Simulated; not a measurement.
## Sr2Si: a ladder of calculations

Cell of run 1: an entry of the Crystallography Open Database (COD), taken as it stands.

```cif
data_Sr2Si
_symmetry_space_group_name_H-M 'Pnma'
_symmetry_Int_Tables_number 62
_cell_length_a 8.1300
_cell_length_b 5.1600
_cell_length_c 9.5400
_cell_angle_alpha 90.000
_cell_angle_beta 90.000
_cell_angle_gamma 90.000
loop_
_atom_site_label
_atom_site_type_symbol
_atom_site_symmetry_multiplicity
_atom_site_Wyckoff_symbol
_atom_site_fract_x
_atom_site_fract_y
_atom_site_fract_z
Sr1 Sr 4 c 0.8470 0.2500 0.0770
Sr5 Sr 4 c 0.9810 0.2500 0.6750
Si Si 4 c 0.2460 0.2500 0.1030
```

One atom of each set is listed.

Relaxed positions (PBE, cell held):

Sr1 (0.8493, 0.2500, 0.0781)
Sr5 (0.9807, 0.2500, 0.6740)
Si (0.2465, 0.2500, 0.1016)

All runs are DFT with the program (plane waves and PAW, scalar-relativistic unless spin–orbit coupling is named, Γ-centred meshes, Fermi–Dirac smearing where given) in this cell.

Run 1: PBE, gradients read without the response of the cores, atoms as given; 420 eV, 4×6×3 k-points, smearing 0.02 eV.
Run 2: PBE, gradients read without the response of the cores, atoms relaxed; 420 eV, 4×6×3 k-points, smearing 0.02 eV.
Run 3: r2SCAN, gradients read without the response of the cores, at the relaxed atoms; 500 eV, 4×6×3 k-points, smearing 0.02 eV.

Question: What does each run give, and what moves the gradients most?

Answer: 

```json
{"run": "1", "Sr1 V_zz (η)": "2.97 (0.15)", "Sr5 V_zz (η)": "2.29 (0.50)", "Si V_zz (η)": "0.37 (0.28)"}
{"run": "2", "Sr1 V_zz (η)": "2.69 (0.17)", "Sr5 V_zz (η)": "2.20 (0.56)", "Si V_zz (η)": "0.30 (0.24)"}
{"run": "3", "Sr1 V_zz (η)": "2.83 (0.24)", "Sr5 V_zz (η)": "2.34 (0.48)", "Si V_zz (η)": "0.28 (0.22)"}
```

V_zz in 10²¹ V/m². Against run 1, the gradient tensors on these sites move by at most 0.28 in run 2 (Sr1), 0.18 in run 3 (Sr1). Taken one at a time, the positions of the atoms (as given or relaxed) move the tensors on these sites by up to 0.28 (largest principal value of the change, on Sr1), the functional (r2SCAN with its higher cutoff) by 0.18 (Sr1).

Without spin–orbit coupling (the program notes it for Sr) the gradients can shift by some per cent, and by up to a factor of two, as the program warns. In runs 1, 2, 3 the gap is small for the k-mesh or the smearing, and small gradients can still move by 0.1 × 10²¹ V/m² or more.

Run times: 3 timed runs behind this (inputs of 12 atoms) took 22 to 45 s of wall time each, on one thread of AMD EPYC 9R14 (Zen 4). Launch command: `dft run input.yaml --threads 1 --pin off --max-ram 3072MiB --backend cpu --events-out ev --progress --plain --runs-dir out`. The hosts were shared, and the program was a development build.
